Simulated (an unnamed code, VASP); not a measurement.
Two plane-wave programs on TlCl

INCAR

```
SYSTEM = TlCl
PREC     = Accurate       ! precision mode
ENCUT    = 520            ! plane-wave cutoff, eV
EDIFF    = 1E-7           ! SCF threshold, eV
ISMEAR   = 0              ! smearing method
SIGMA    = 0.05           ! smearing width, eV
LREAL    = .False.        ! projectors in reciprocal space
LASPH    = .True.         ! aspherical terms in the spheres
NELM     = 100            ! most SCF steps
ALGO     = Fast           ! electronic algorithm
ISIF     = 2              ! what is computed and relaxed
LWAVE    = .False.        ! write WAVECAR
LCHARG   = .False.        ! write CHGCAR
GGA      = PE             ! functional
IVDW     = 12             ! dispersion correction
NBANDS   = 17             ! bands
```

File KPOINTS:

```
regular mesh
0
Gamma
  8 8 8
  0 0 0
```

Contents of POSCAR:

```
TlCl
1.0
    3.7764900000      0.0000000000      0.0000000000
    0.0000000000      3.7764900000      0.0000000000
    0.0000000000      0.0000000000      3.9490200000
Tl Cl
1 1
Direct
    0.0000000000      0.0000000000      0.0000000000
    0.5000000000      0.5000000000      0.5000000000
```

Input for the unnamed code:

```yaml
crystal:
  lattice:
    - [3.77649, 0.0, 0.0]
    - [0.0, 3.77649, 0.0]
    - [0.0, 0.0, 3.94902]
  atoms:
    - { symbol: Tl, position: [0.0, 0.0, 0.0] }
    - { symbol: Cl, position: [0.5, 0.5, 0.5] }
basis:
  ecutwfc: 420
kpoints:
  mp_grid: { grid: [8, 8, 8] }
hamiltonian:
  xc: pbe
  dispersion: d3bj
scf:
  occupations: { method: gaussian, width: 0.05 }
output:
  forces: true
  stress: true
  eigenvalues: true
```

Change from the starting cell: strain -0.015 along x and y, +0.030 along z, atoms carried along.

Alike in both runs: task single point; functional PBE; dispersion D3(BJ); k mesh 8 × 8 × 8; occupations gaussian, width 0.05 eV; no spin polarisation.

|  | VASP | unnamed code |
| --- | --- | --- |
| version | VASP 6.6.1 | unnamed code |
| potentials or method | VASP PAW PBE potentials, release 64 (Tl_d, Cl) | scalar-relativistic, plane waves, PAW |
| plane-wave cutoff (eV) | 520 | 420 |
| valence electrons in the cell | 20 | 20 |

VASP gave:

| Property | Result |
| --- | --- |
| gap on the k mesh at the Fermi level (eV) | 1.92 |
| least direct gap on the mesh (eV) | 2.01 |
| pressure (GPa) | 0.3 |
| largest component of the traceless stress (GPa) | 0.83 |

Estimate the unnamed code's values.

gap on the k mesh at the Fermi level (eV): 1.92; least direct gap on the mesh (eV): 2.00; pressure (GPa): 0.4; largest component of the traceless stress (GPa): 0.83.

The unnamed code warned: «dispersion_switch_in_reach».

Caveats: spin-orbit coupling is left out, which as a rule narrows the gap of such compounds by several tenths of an eV. A k mesh can miss the band edges.
